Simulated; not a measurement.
## Na2PH11O8: do the settings matter for the field gradients?

This input was run with an electronic-structure code:

```yaml
crystal:
  lattice:
    - [7.19, 0.0, 0.0]
    - [0.0, 6.447, 0.0]
    - [0.0, 0.0, 9.23]
  atoms:
    - { symbol: Na, position: [0.0, 0.4936670899, 0.350830054] }
    - { symbol: Na, position: [0.5, 0.5063329101, 0.850830054] }
    - { symbol: Na, position: [0.0, 0.5391647322, 0.7701021703] }
    - { symbol: Na, position: [0.5, 0.4608352678, 0.2701021703] }
    - { symbol: H, position: [0.3893520535, 0.1791786368, 0.0420750816] }
    - { symbol: H, position: [0.1106479465, 0.8208213632, 0.5420750816] }
    - { symbol: H, position: [0.6106479465, 0.1791786368, 0.0420750816] }
    - { symbol: H, position: [0.8893520535, 0.8208213632, 0.5420750816] }
    - { symbol: H, position: [0.206196226, 0.7826008241, 0.1426945299] }
    - { symbol: H, position: [0.293803774, 0.2173991759, 0.6426945299] }
    - { symbol: H, position: [0.793803774, 0.7826008241, 0.1426945299] }
    - { symbol: H, position: [0.706196226, 0.2173991759, 0.6426945299] }
    - { symbol: H, position: [0.2138776913, 0.1501081845, 0.2468801575] }
    - { symbol: H, position: [0.2861223087, 0.8498918155, 0.7468801575] }
    - { symbol: H, position: [0.7861223087, 0.1501081845, 0.2468801575] }
    - { symbol: H, position: [0.7138776913, 0.8498918155, 0.7468801575] }
    - { symbol: H, position: [0.2520291837, 0.1307175454, 0.4142143875] }
    - { symbol: H, position: [0.2479708163, 0.8692824546, 0.9142143875] }
    - { symbol: H, position: [0.7479708163, 0.1307175454, 0.4142143875] }
    - { symbol: H, position: [0.7520291837, 0.8692824546, 0.9142143875] }
    - { symbol: H, position: [0.1636086443, 0.5505153277, 0.1052877288] }
    - { symbol: H, position: [0.3363913557, 0.4494846723, 0.6052877288] }
    - { symbol: H, position: [0.8363913557, 0.5505153277, 0.1052877288] }
    - { symbol: H, position: [0.6636086443, 0.4494846723, 0.6052877288] }
    - { symbol: H, position: [0.0, 0.0989865802, 0.8517759822] }
    - { symbol: H, position: [0.5, 0.9010134198, 0.3517759822] }
    - { symbol: P, position: [0.0, 0.1464370039, 0.001962485] }
    - { symbol: P, position: [0.5, 0.8535629961, 0.501962485] }
    - { symbol: O, position: [0.1785875614, 0.0441183354, 0.0641184202] }
    - { symbol: O, position: [0.3214124386, 0.9558816646, 0.5641184202] }
    - { symbol: O, position: [0.8214124386, 0.0441183354, 0.0641184202] }
    - { symbol: O, position: [0.6785875614, 0.9558816646, 0.5641184202] }
    - { symbol: O, position: [0.2282363594, 0.6397244069, 0.1767245409] }
    - { symbol: O, position: [0.2717636406, 0.3602755931, 0.6767245409] }
    - { symbol: O, position: [0.7717636406, 0.6397244069, 0.1767245409] }
    - { symbol: O, position: [0.7282363594, 0.3602755931, 0.6767245409] }
    - { symbol: O, position: [0.2355532149, 0.2325405598, 0.3355974249] }
    - { symbol: O, position: [0.2644467851, 0.7674594402, 0.8355974249] }
    - { symbol: O, position: [0.7644467851, 0.2325405598, 0.3355974249] }
    - { symbol: O, position: [0.7355532149, 0.7674594402, 0.8355974249] }
    - { symbol: O, position: [0.5, 0.2707810941, 0.0388108438] }
    - { symbol: O, position: [0.0, 0.7292189059, 0.5388108438] }
    - { symbol: O, position: [0.0, 0.3838913718, 0.0137339223] }
    - { symbol: O, position: [0.5, 0.6161086282, 0.5137339223] }
kpoints:
  mp_grid: { grid: [3, 3, 2] }
scf:
  occupations: { method: fermi_dirac, width: 0.01 }
hamiltonian:
  xc: pbe
  pseudopotentials: { kind: paw }
output:
  forces: true
  stress: true
  populations: true
  efg:
    quadrupole_moments_barn: { Na: 0.104, H: 0.00285783, O: -0.02558 }
    contact_densities: true
```

It converged. Of its output the block on the nuclei alone is shown, without the SCF iterations, energies, forces and stress (one atom of each set):

```
--- PAW observables at the nuclei: V_zz in 10²¹ V/m², potentials from the cell's mean, atoms counted from 1 ---
  atom   1  Na V_zz =    -0.726276   η = 0.9789   by run symmetry: allowed   C_q = -1.8264 MHz
            electrostatic potential = -974.488863 V   contact ρ = 5904.247182 e/Å³
  atom   3  Na V_zz =    +0.436445   η = 0.7347   by run symmetry: allowed   C_q = +1.0975 MHz
            electrostatic potential = -974.669683 V   contact ρ = 5904.105480 e/Å³
  atom   5  H  V_zz =    +3.190660   η = 0.1168   by run symmetry: allowed   C_q = +0.2205 MHz
            electrostatic potential = -33.889531 V   contact ρ = 2.850955 e/Å³
  atom   9  H  V_zz =    +3.418969   η = 0.1225   by run symmetry: allowed   C_q = +0.2363 MHz
            electrostatic potential = -33.872424 V   contact ρ = 2.898431 e/Å³
  atom  13  H  V_zz =    +3.326791   η = 0.1233   by run symmetry: allowed   C_q = +0.2299 MHz
            electrostatic potential = -33.748004 V   contact ρ = 2.884448 e/Å³
  atom  17  H  V_zz =    +3.430169   η = 0.1204   by run symmetry: allowed   C_q = +0.2370 MHz
            electrostatic potential = -33.749052 V   contact ρ = 2.905277 e/Å³
  atom  21  H  V_zz =    +3.242931   η = 0.1251   by run symmetry: allowed   C_q = +0.2241 MHz
            electrostatic potential = -33.845329 V   contact ρ = 2.871377 e/Å³
  atom  25  H  V_zz =    +1.597154   η = 0.0039   by run symmetry: allowed   C_q = +0.1104 MHz
            electrostatic potential = -36.500659 V   contact ρ = 3.124129 e/Å³
  atom  27  P  V_zz =    +0.858726   η = 0.8397   by run symmetry: allowed
            electrostatic potential = -1485.262363 V   contact ρ = 16009.871901 e/Å³
  atom  29  O  V_zz =    +7.629681   η = 0.2470   by run symmetry: allowed   C_q = -4.7191 MHz
            electrostatic potential = -616.161988 V   contact ρ = 2157.193385 e/Å³
  atom  33  O  V_zz =   -13.325064   η = 0.8269   by run symmetry: allowed   C_q = +8.2418 MHz
            electrostatic potential = -615.599496 V   contact ρ = 2154.708341 e/Å³
  atom  37  O  V_zz =   -13.326277   η = 0.8225   by run symmetry: allowed   C_q = +8.2426 MHz
            electrostatic potential = -615.489431 V   contact ρ = 2154.714803 e/Å³
  atom  41  O  V_zz =   -12.619500   η = 0.8541   by run symmetry: allowed   C_q = +7.8054 MHz
            electrostatic potential = -615.666345 V   contact ρ = 2154.492913 e/Å³
  atom  43  O  V_zz =    +7.953121   η = 0.0677   by run symmetry: allowed   C_q = -4.9192 MHz
            electrostatic potential = -616.391892 V   contact ρ = 2157.055052 e/Å³
```

Task: Can these gradients be trusted, and how do they compare with a run on standard settings?

Result: They agree with the standard run. Against the standard input the change is `scf.occupations.width`: 0.02 → 0.01. A site carries the number of its first atom; V_zz in 10²¹ V/m².

```tsv
site	V_zz standard	η standard	V_zz here	η here
Na1	-0.73	0.98	-0.73	0.98
H5	3.19	0.12	3.19	0.12
H9	3.42	0.12	3.42	0.12
H13	3.33	0.12	3.33	0.12
H17	3.43	0.12	3.43	0.12
H21	3.24	0.13	3.24	0.13
P	0.86	0.84	0.86	0.84
O29	7.63	0.25	7.63	0.25
O33	-13.33	0.83	-13.33	0.83
O37	-13.33	0.82	-13.33	0.82
O41	-12.62	0.85	-12.62	0.85
O43	7.95	0.07	7.95	0.07
```

All printed values agree. The table leaves out 2 of the 14 sites, with |V_zz| up to 1.60; their tensors move by 0.01 at most along any direction. The gap of 5.3 eV is far wider than the smearing, so the levels stay full or empty whatever the smearing's form; with a small gap this would fail.

On the reference run: The lattice is static: at room temperature water may turn and average the couplings of its hydrogen.

Of two timed runs behind this (inputs of 44 atoms), the shorter needed 49 s of wall time and the longer 3.2 min, on one thread of Intel Xeon Platinum 8488C (Sapphire Rapids). Launch command: `dft run input.yaml --threads 1 --pin off --max-ram 3072MiB --backend cpu --events-out ev --progress --plain --runs-dir out`. The hosts were shared, and the program was a development build.
